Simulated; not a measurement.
Runs of the program on HfTe2. It takes space group P-3m1 (No. 164, trigonal). The conventional cell has a = 3.992 Å, b = 3.992 Å, c = 7.032 Å, α = 90.00°, β = 90.00°, γ = 120.00°. Hf (site symmetry -3m) has 6 Te at 2.89 Å as nearest neighbours. Te (site symmetry 3m) is surrounded by 3 Hf at 2.89 Å. The cell is a database's computed one.

| task | level | potentials or basis | U | cell | k mesh | cutoff (eV) | hubbard projectors | double counting | gap on the mesh (eV) | pressure (GPa) | relaxed volume (Å³/atom) | largest force (eV/Å) |
| --- | --- | --- | --- | --- | --- | --- | --- | --- | --- | --- | --- | --- |
| single point | PBE | built-in PAW | - | as given | 8 × 8 × 4 | 500 | - | - | none | 0.7 | - | 0.22 |
| density of states | PBE | built-in PAW | - | as given | 8 × 8 × 4 | 420 | - | - | none | 0.7 | - | 0.22 |
| phonons | LDA | built-in PAW | - | as given | 7 × 7 × 3 | 420 | - | - | none | - | - | - |
| relaxation of cell and atoms | PBEsol+U | built-in PAW | Hf d U = 5 eV | relaxed | 8 × 8 × 4 | 420 | ortho-atomic (the default) | fll (the default) | 0.91 | 0.0 | (a) | - |
| relaxation of cell and atoms | BLYP | built-in PAW | - | relaxed | 8 × 8 × 4 | 420 | - | - | - | 0.0 | 49.19 | - |
| relaxation of cell and atoms | SVWN5 | built-in PAW | - | relaxed | 8 × 8 × 4 | 420 | - | - | - | 0.0 | 27.60 | - |

Alike in all rows: no spin polarisation; smearing fermi-dirac 0.05 eV.

Fill in the values left out.

(a) 32.92.

Caveats: the PAW data sets come from PBE, with cores solved anew for the run's functional, which leaves a small shift of forces and pressure (some runs); this functional lacks dispersion, which binds the layers, so the pressure and a relaxed spacing across them are unreliable (some runs); the plane-wave basis is chosen anew once the cell has moved, so the energies of steps on either side of that aren't comparable (some runs); spin-orbit coupling is left out, which moves the levels of the heavy elements (some runs); the U is typed as a test and isn't derived for this compound (some runs); the volume moved by over 15 % (some runs); this functional lacks dispersion, which binds the layers, so the pressure and a relaxed spacing across them are unreliable, and here the layers came unbound (some runs).

A k mesh can miss the band edges, and the runs leave out spin-orbit coupling on Hf, Te.

A gap of «none» marks a metal or a gap under the smearing width.

Cost: 6 timed runs behind this needed 6 to 94 s of wall time each (median 26 s), on 2 threads of Arm Neoverse V2. Among them: PBE single point (3 atoms), 6 s; SVWN5 cell relaxation (3 atoms), 25 s; PBEsol+U cell relaxation (3 atoms), 28 s; LDA phonon run, 43 s; BLYP cell relaxation (3 atoms), 94 s. Launch command: `dft run input.yaml --threads 2 --pin off --max-ram 5120MiB --backend cpu --events-out ev --progress --plain --runs-dir out`. This isn't a like-for-like benchmark. The hosts were shared with other jobs. The program was a development build.
